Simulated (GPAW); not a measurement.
# Ru (P6_3/mmc) in GPAW: a series of runs

Aim: see how the results for Ru move with the level of theory and the settings. Levels: RPBE+D4, revPBE+D3(BJ). Tasks: relaxation of cell and atoms.

Everything below comes from runs of GPAW 26.7.0. Logs are shortened: lines on timing, memory, paths and dates and some standing lists are left out, and cuts for length are marked. The log counts tension as positive stress, the text compression.

### Step 1. Starting point

The structure is hexagonal, space group P6_3/mmc (No. 194). The conventional cell has a = 2.706 Å, b = 2.706 Å, c = 4.282 Å, α = 90.00°, β = 90.00°, γ = 120.00°. Ru (site symmetry -6m2) is surrounded by 12 Ru at 2.65 to 2.71 Å.

### Step 2. Relaxation of cell and atoms, RPBE+D4, target pressure -1 GPa, at which the enthalpy is minimised

File run.py:

```python
from ase.calculators.mixing import SumCalculator
from ase.filters import FrechetCellFilter
from ase.io import read, write
from ase.optimize import BFGS
from ase.units import GPa
from dftd4.ase import DFTD4
from gpaw import GPAW, PW

atoms = read('POSCAR')

calc = GPAW(mode=PW(600),
            xc='RPBE',
            kpts={'size': (11, 11, 6), 'gamma': True},
            occupations={'name': 'fermi-dirac', 'width': 0.05},
            nbands=29,
            convergence={'density': 1e-05, 'forces': 0.0001},
            maxiter=150,
            txt='gpaw.txt')
atoms.calc = SumCalculator([calc, DFTD4(method='rpbe')])
opt = BFGS(FrechetCellFilter(atoms, scalar_pressure=-1 * GPa), trajectory='relax.traj', logfile='-')
done = opt.run(fmax=0.01, steps=60)
calc.write('gs.gpw')
write('result.traj', atoms)
print('Converged:', done)
print('Cell:', atoms.cell.cellpar().round(4))
print('Volume:', round(atoms.get_volume(), 4))
print(atoms.get_scaled_positions().round(5))
```

File POSCAR:

```
Ru
1.0
    2.7058000000      0.0000000000      0.0000000000
   -1.3529000000      2.3432915376      0.0000000000
    0.0000000000      0.0000000000      4.2819000000
Ru
2
Direct
    0.6666666667      0.3333333333      0.7500000000
    0.3333333333      0.6666666667      0.2500000000
```

Potentials or basis: the program's PAW data sets (release 1.2.1) made for this functional, pw.

On the command line:

```console
OMP_NUM_THREADS=1 python run.py
```

gpaw.txt:

```text
__  _  _
 | _ |_)|_||  |
 |__||  | ||/\| - 26.7.0

Input parameters:
  mode=PW(ecut=600.0),
  convergence={'density': 1e-05, 'forces': 0.0001},
  kpts=MonkhorstPack(size=(11, 11, 6), gamma=True),
  maxiter=150,
  nbands=29,
  occupations=Occupations(name='fermi-dirac', width=0.05),
  xc=XC(name='RPBE')

Diagonalizing LCAO Hamiltonian
Converting LCAO to pw mode

          Ru

        Ru

Atoms  # Å, Bohr magnetons
|   | symbol |         x |        y |        z |    initial magnetic moments |
|---|--------|-----------|----------|----------|-----------------------------|
| 0 |     Ru |  1.352900 | 0.781097 | 3.211425 | ( 0.0000,  0.0000,  0.0000) |
| 1 |     Ru | -0.000000 | 1.562194 | 1.070475 | ( 0.0000,  0.0000,  0.0000) |

Unit cell  # Å
| periodic |         x |        y |        z |  lengths |     angles |
|----------|-----------|----------|----------|----------|------------|
|      yes |  2.705800 | 0.000000 | 0.000000 | 2.705800 |  90.000000 |
|      yes | -1.352900 | 2.343292 | 0.000000 | 2.705800 |  90.000000 |
|      yes |  0.000000 | 0.000000 | 4.281900 | 4.281900 | 120.000000 |

Number of symmetries: 12
Symmetry operations  # r_c * U_cc + t_c -> r_c
|    | kind |            matrix            |
|----|------|------------------------------|
|  0 |  σ   |  1, 1, 0,  0,-1, 0,  0, 0, 1 |
|  1 |  S6  |  1, 1, 0, -1, 0, 0,  0, 0,-1 |
|  2 |  E   |  1, 0, 0,  0, 1, 0,  0, 0, 1 |
|  3 |  C2  |  1, 0, 0, -1,-1, 0,  0, 0,-1 |
|  4 |  C2  |  0, 1, 0,  1, 0, 0,  0, 0,-1 |
|  5 |  C3  |  0, 1, 0, -1,-1, 0,  0, 0, 1 |
|  6 |  S6  |  0,-1, 0,  1, 1, 0,  0, 0,-1 |
|  7 |  σ   |  0,-1, 0, -1, 0, 0,  0, 0, 1 |
|  8 |  σ   | -1, 0, 0,  1, 1, 0,  0, 0, 1 |
|  9 |  i   | -1, 0, 0,  0,-1, 0,  0, 0,-1 |
| 10 |  C3  | -1,-1, 0,  1, 0, 0,  0, 0, 1 |
| 11 |  C2  | -1,-1, 0,  0, 1, 0,  0, 0,-1 |
[... 110 lines left out ...]
SCF iterations
|iter     | |      energy | eigst |  dens |force |
|---------|-|-------------|-------|-------|------|
|iter:   1| |  -19.101391 | +0.19 |       |      |
|iter:   2| |  -18.782180 | -2.66 | -1.07 |      |
|iter:   3| |  -17.586342 | -1.67 | -1.12 |      |
|iter:   4| |  -17.584485 | -3.93 | -2.06 |      |
|iter:   5| |  -17.584503c| -3.94 | -2.35 |      |
|iter:   6| |  -17.584527c| -6.51 | -3.63 |      |
|iter:   7| |  -17.584532c| -6.90 | -3.95 |      |
|iter:   8| |  -17.584532c| -7.48c| -4.78 |      |
|iter:   9| |  -17.584532c| -8.67c| -5.60c|      |
|iter:  10| |  -17.584532c| -9.44c| -6.22c|-4.10c|

Converged in 10 steps
Energy contributions relative to reference atoms: (reference = -246506.125506)

Energy contributions:
  Kinetic:          -4.150285
  Coulomb:          -3.139248
  Zero:             -0.322064
  External:          0.000000
  Xc:               -9.964584
  Entropy:          -0.016700
  Spinorbit:         0.000000
  ----------------------------
  Free energy:     -17.592882
  Extrapolated:    -17.584532
[... 50 lines left out ...]
Atoms  # Å, Bohr magnetons
|   | symbol |         x |        y |        z |    initial magnetic moments |
|---|--------|-----------|----------|----------|-----------------------------|
| 0 |     Ru |  1.351558 | 0.780322 | 3.208722 | ( 0.0000,  0.0000,  0.0000) |
| 1 |     Ru | -0.000000 | 1.560644 | 1.069575 | ( 0.0000,  0.0000,  0.0000) |

Unit cell  # Å
| periodic |         x |         y |        z |  lengths |     angles |
|----------|-----------|-----------|----------|----------|------------|
|      yes |  2.703116 | -0.000000 | 0.000000 | 2.703116 |  90.000000 |
|      yes | -1.351558 |  2.340967 | 0.000000 | 2.703116 |  90.000000 |
|      yes |  0.000000 |  0.000000 | 4.278298 | 4.278298 | 120.000000 |

Number of symmetries: 12
Symmetry operations  # r_c * U_cc + t_c -> r_c
|    | kind |            matrix            |
|----|------|------------------------------|
|  0 |  σ   |  1, 1, 0,  0,-1, 0,  0, 0, 1 |
|  1 |  S6  |  1, 1, 0, -1, 0, 0,  0, 0,-1 |
|  2 |  E   |  1, 0, 0,  0, 1, 0,  0, 0, 1 |
|  3 |  C2  |  1, 0, 0, -1,-1, 0,  0, 0,-1 |
|  4 |  C2  |  0, 1, 0,  1, 0, 0,  0, 0,-1 |
|  5 |  C3  |  0, 1, 0, -1,-1, 0,  0, 0, 1 |
|  6 |  S6  |  0,-1, 0,  1, 1, 0,  0, 0,-1 |
|  7 |  σ   |  0,-1, 0, -1, 0, 0,  0, 0, 1 |
|  8 |  σ   | -1, 0, 0,  1, 1, 0,  0, 0, 1 |
|  9 |  i   | -1, 0, 0,  0,-1, 0,  0, 0,-1 |
| 10 |  C3  | -1,-1, 0,  1, 0, 0,  0, 0, 1 |
| 11 |  C2  | -1,-1, 0,  0, 1, 0,  0, 0,-1 |
[... 110 lines left out ...]
SCF iterations
|iter     | |      energy | eigst |  dens |force |
|---------|-|-------------|-------|-------|------|
|iter:   1| |  -17.580634 | -3.68 |       |      |
|iter:   2| |  -17.580488 | -6.27 | -2.77 |      |
|iter:   3| |  -17.580044c| -5.13 | -2.82 |      |
|iter:   4| |  -17.580068c| -6.88 | -3.78 |      |
|iter:   5| |  -17.580081c| -6.99 | -4.01 |      |
|iter:   6| |  -17.580081c| -8.26c| -4.90 |      |
|iter:   7| |  -17.580081c| -8.13c| -5.19c|      |
|iter:   8| |  -17.580081c| -9.28c| -6.40c|-3.79 |
|iter:   9| |  -17.580081c|-10.32c| -6.63c|-4.12c|

Converged in 9 steps
Energy contributions relative to reference atoms: (reference = -246506.125506)

Energy contributions:
  Kinetic:          -3.580847
  Coulomb:          -3.602070
  Zero:             -0.324264
  External:          0.000000
  Xc:              -10.064587
  Entropy:          -0.016625
  Spinorbit:         0.000000
  ----------------------------
  Free energy:     -17.588393
  Extrapolated:    -17.580081
[... 31 lines left out ...]
Stress tensor  # eV/Ang^3
|         x |         y |         z |
|-----------|-----------|-----------|
| -0.059314 | -0.000000 |  0.000000 |
| -0.000000 | -0.059314 |  0.000000 |
|  0.000000 |  0.000000 | -0.061088 |

Forces  # eV/Ang
|       x |       y |        z |
|---------|---------|----------|
| 0.00000 | 0.00000 | -0.00001 |  # Ru   0
| 0.00000 | 0.00000 |  0.00001 |  # Ru   1

Interpolating wave functions to new cell

          Ru

        Ru

Atoms  # Å, Bohr magnetons
|   | symbol |         x |        y |        z |    initial magnetic moments |
|---|--------|-----------|----------|----------|-----------------------------|
| 0 |     Ru |  1.350467 | 0.779692 | 3.206968 | ( 0.0000,  0.0000,  0.0000) |
| 1 |     Ru | -0.000000 | 1.559385 | 1.068991 | ( 0.0000,  0.0000,  0.0000) |

Unit cell  # Å
| periodic |         x |         y |         z |  lengths |     angles |
|----------|-----------|-----------|-----------|----------|------------|
|      yes |  2.700934 | -0.000000 | -0.000000 | 2.700934 |  90.000000 |
|      yes | -1.350467 |  2.339077 |  0.000000 | 2.700934 |  90.000000 |
|      yes | -0.000000 |  0.000000 |  4.275960 | 4.275960 | 120.000000 |

Number of symmetries: 12
Symmetry operations  # r_c * U_cc + t_c -> r_c
|    | kind |            matrix            |
|----|------|------------------------------|
|  0 |  σ   |  1, 1, 0,  0,-1, 0,  0, 0, 1 |
|  1 |  S6  |  1, 1, 0, -1, 0, 0,  0, 0,-1 |
|  2 |  E   |  1, 0, 0,  0, 1, 0,  0, 0, 1 |
|  3 |  C2  |  1, 0, 0, -1,-1, 0,  0, 0,-1 |
|  4 |  C2  |  0, 1, 0,  1, 0, 0,  0, 0,-1 |
|  5 |  C3  |  0, 1, 0, -1,-1, 0,  0, 0, 1 |
|  6 |  S6  |  0,-1, 0,  1, 1, 0,  0, 0,-1 |
|  7 |  σ   |  0,-1, 0, -1, 0, 0,  0, 0, 1 |
|  8 |  σ   | -1, 0, 0,  1, 1, 0,  0, 0, 1 |
|  9 |  i   | -1, 0, 0,  0,-1, 0,  0, 0,-1 |
| 10 |  C3  | -1,-1, 0,  1, 0, 0,  0, 0, 1 |
| 11 |  C2  | -1,-1, 0,  0, 1, 0,  0, 0,-1 |
[... 110 lines left out ...]
SCF iterations
|iter     | |      energy | eigst |  dens |force |
|---------|-|-------------|-------|-------|------|
|iter:   1| |  -17.576691 | -3.86 |       |      |
|iter:   2| |  -17.576606 | -6.43 | -2.88 |      |
|iter:   3| |  -17.576353c| -5.37 | -2.94 |      |
|iter:   4| |  -17.576368c| -7.11 | -3.88 |      |
|iter:   5| |  -17.576376c| -7.22 | -4.11 |      |
|iter:   6| |  -17.576376c| -8.40c| -5.01c|      |
|iter:   7| |  -17.576376c| -8.35c| -5.31c|-4.35c|

Converged in 7 steps
Energy contributions relative to reference atoms: (reference = -246506.125506)

Energy contributions:
  Kinetic:          -3.142764
  Coulomb:          -3.958084
  Zero:             -0.325939
  External:          0.000000
  Xc:              -10.141306
  Entropy:          -0.016565
  Spinorbit:         0.000000
  ----------------------------
  Free energy:     -17.584658
  Extrapolated:    -17.576376
[... 50 lines left out ...]
Atoms  # Å, Bohr magnetons
|   | symbol |         x |        y |        z |    initial magnetic moments |
|---|--------|-----------|----------|----------|-----------------------------|
| 0 |     Ru |  1.350417 | 0.779663 | 3.207192 | ( 0.0000,  0.0000,  0.0000) |
| 1 |     Ru | -0.000000 | 1.559327 | 1.069066 | ( 0.0000,  0.0000,  0.0000) |

Unit cell  # Å
| periodic |         x |         y |         z |  lengths |     angles |
|----------|-----------|-----------|-----------|----------|------------|
|      yes |  2.700833 | -0.000000 | -0.000000 | 2.700833 |  90.000000 |
|      yes | -1.350417 |  2.338990 |  0.000000 | 2.700833 |  90.000000 |
|      yes | -0.000000 |  0.000000 |  4.276258 | 4.276258 | 120.000000 |

Number of symmetries: 12
Symmetry operations  # r_c * U_cc + t_c -> r_c
|    | kind |            matrix            |
|----|------|------------------------------|
|  0 |  σ   |  1, 1, 0,  0,-1, 0,  0, 0, 1 |
|  1 |  S6  |  1, 1, 0, -1, 0, 0,  0, 0,-1 |
|  2 |  E   |  1, 0, 0,  0, 1, 0,  0, 0, 1 |
|  3 |  C2  |  1, 0, 0, -1,-1, 0,  0, 0,-1 |
|  4 |  C2  |  0, 1, 0,  1, 0, 0,  0, 0,-1 |
|  5 |  C3  |  0, 1, 0, -1,-1, 0,  0, 0, 1 |
|  6 |  S6  |  0,-1, 0,  1, 1, 0,  0, 0,-1 |
|  7 |  σ   |  0,-1, 0, -1, 0, 0,  0, 0, 1 |
|  8 |  σ   | -1, 0, 0,  1, 1, 0,  0, 0, 1 |
|  9 |  i   | -1, 0, 0,  0,-1, 0,  0, 0,-1 |
| 10 |  C3  | -1,-1, 0,  1, 0, 0,  0, 0, 1 |
| 11 |  C2  | -1,-1, 0,  0, 1, 0,  0, 0,-1 |
[... 102 lines left out ...]
convergence criteria:
- Maximum integral of absolute [dens]ity change: 1e-05 electrons / valence electron
- Maximum change in the atomic [forces] across last 2 cycles: 0.0001 eV/Ang OR
Maximum error relative to the maximum force is below inf
- Maximum [total energy] change in last 3 cyles: 0.0005 eV / valence electron
- Maximum integral of absolute [eigenst]ate change: 4e-08 eV^2 / valence electron
maximum number of iterations: 150

SCF iterations
|iter     | |      energy | eigst |  dens |force |
|---------|-|-------------|-------|-------|------|
|iter:   1| |  -17.576370 | -5.69 |       |      |
|iter:   2| |  -17.576370 | -7.56c| -4.26 |      |
|iter:   3| |  -17.576371c| -8.11c| -4.29 |      |
|iter:   4| |  -17.576371c| -8.64c| -4.92 |      |
|iter:   5| |  -17.576371c| -9.03c| -5.39c|      |
|iter:   6| |  -17.576371c|-10.01c| -6.24c|-4.64c|

Converged in 6 steps
Energy contributions relative to reference atoms: (reference = -246506.125506)

Energy contributions:
  Kinetic:          -3.142279
  Coulomb:          -3.958348
  Zero:             -0.326018
  External:          0.000000
  Xc:              -10.141444
  Entropy:          -0.016563
  Spinorbit:         0.000000
  ----------------------------
  Free energy:     -17.584653
  Extrapolated:    -17.576371
[... 38 lines left out ...]
Forces  # eV/Ang
|        x |        y |        z |
|----------|----------|----------|
|  0.00000 |  0.00000 |  0.00001 |  # Ru   0
| -0.00000 | -0.00000 | -0.00001 |  # Ru   1

# Writing to gs.gpw (mode='')
```

Run time: 74 s. Hardware: 1 thread of Intel Xeon Platinum 8375C at 2.90GHz (Ice Lake), shared host; peak memory 0.23 GiB.

What came out:

| Item | Value |
| --- | --- |
| Free energy | -19.5811 eV |
| Relaxed volume | 13.51 Å³/atom |
| Relaxed cell | a = 2.701 Å, b = 2.701 Å, c = 4.276 Å, α = 90.00°, β = 90.00°, γ = 120.00° |
| Space group after relaxing (to 0.05 Å) | P6_3/mmc (No. 194) |
| Energy change on relaxing (the enthalpy is what falls) | -0.7 meV/atom |
| Ionic steps | 4 |
| Pressure after relaxing | -1.0 GPa |
| Band gap on the k mesh | none (metal or under the smearing width) |
| Dispersion energy per atom | -0.998 eV |

Stress tensor (GPa, compression positive):
```
-1.03  0.00  0.00
 0.00 -1.03  0.00
 0.00  0.00 -0.91
```

Step by step:
```csv
step,energy change (eV),largest force (eV/Å),pressure (GPa),volume (Å³)
1,0.0000,0.0001,-2.56,27.15
2,-0.0009,0.0000,-1.67,27.07
3,-0.0013,0.0000,-0.99,27.01
4,-0.0013,0.0000,-0.99,27.01
```

Final structure:
```yaml
crystal:
  lattice:
    - [2.70083, 0.00000, 0.00000]
    - [-1.35042, 2.33899, 0.00000]
    - [0.00000, 0.00000, 4.27626]
  atoms:
    - { symbol: Ru, position: [0.66667, 0.33333, 0.75000] }
    - { symbol: Ru, position: [0.33333, 0.66667, 0.25000] }
```

Caveat: the real-space grid changes only in steps as the cell moves; pairwise dispersion overbinds metals, which lowers pressure and volume.

### Step 3. Relaxation of cell and atoms, revPBE+D3(BJ), target pressure 1 GPa, at which the enthalpy is minimised

File run.py:

```python
from ase.calculators.mixing import SumCalculator
from ase.filters import FrechetCellFilter
from ase.io import read, write
from ase.optimize import FIRE
from ase.units import GPa
from dftd3.ase import DFTD3
from gpaw import GPAW, PW

atoms = read('POSCAR')

calc = GPAW(mode=PW(600),
            xc='revPBE',
            kpts={'size': (11, 11, 6), 'gamma': True},
            occupations={'name': 'fermi-dirac', 'width': 0.05},
            nbands=29,
            convergence={'density': 1e-05, 'forces': 0.0001},
            maxiter=150,
            txt='gpaw.txt')
atoms.calc = SumCalculator([calc, DFTD3(method='revpbe', damping='d3bj')])
opt = FIRE(FrechetCellFilter(atoms, scalar_pressure=1 * GPa), trajectory='relax.traj', logfile='-')
done = opt.run(fmax=0.05, steps=100)
calc.write('gs.gpw')
write('result.traj', atoms)
print('Converged:', done)
print('Cell:', atoms.cell.cellpar().round(4))
print('Volume:', round(atoms.get_volume(), 4))
print(atoms.get_scaled_positions().round(5))
```

POSCAR is that of step 2.

Potentials or basis: the program's PAW data sets (release 1.2.1) made for this functional, pw.

On the command line:

```console
OMP_NUM_THREADS=1 python run.py
```

Run time: 1.8 min. Hardware: 1 thread of Intel Xeon Platinum 8375C at 2.90GHz (Ice Lake), shared host; peak memory 0.35 GiB.

The run converged. Its results:

```
Free energy                                            : -20.2545 eV
Relaxed volume                                         : 13.22 Å³/atom
Relaxed cell                                           : a = 2.681 Å, b = 2.681 Å, c = 4.246 Å, α = 90.00°, β = 90.00°, γ = 120.00°
Space group after relaxing (to 0.05 Å)                 : P6_3/mmc (No. 194)
Energy change on relaxing (the enthalpy is what falls) : -6.6 meV/atom
Ionic steps                                            : 6
Pressure after relaxing                                : 1.2 GPa
Band gap on the k mesh                                 : none (metal or under the smearing width)
Dispersion energy per atom                             : -1.214 eV
```

Stress tensor (GPa, compression positive):
```
1.09 0.00 0.00
0.00 1.09 0.00
0.00 0.00 1.53
```

Step by step:
```csv
step,energy change (eV),largest force (eV/Å),pressure (GPa),volume (Å³)
1,0.0000,0.0000,-7.36,27.15
2,-0.0099,0.0000,-4.06,26.86
3,-0.0129,0.0000,1.59,26.41
4,-0.0130,0.0000,1.52,26.41
5,-0.0131,0.0000,1.40,26.42
6,-0.0132,0.0000,1.24,26.44
```

Final structure:
```xyz
2
Lattice="2.6813 0.0000 0.0000 -1.3406 2.3221 0.0000 0.0000 0.0000 4.2461" Properties=species:S:1:pos:R:3 pbc="T T T"
Ru    1.3406    0.7740    3.1846
Ru    0.0000    1.5480    1.0615
```

Levels at points of the mesh, in eV from the Fermi level:
```csv
k point,band 12,band 13,band 14,band 15,band 16,band 17,band 18,band 19,band 20,band 21
"(0.00, 0.00, 0.00)",-2.62,-2.44,-1.91,-1.91,-1.36,-1.36,1.28,1.28,1.43,10.73
"(0.00, 0.00, 0.50)",-2.78,-2.78,-2.78,-2.70,-2.70,0.63,0.63,0.63,0.63,14.88
```

Caveat: the real-space grid changes only in steps as the cell moves; pairwise dispersion overbinds metals, which lowers pressure and volume.
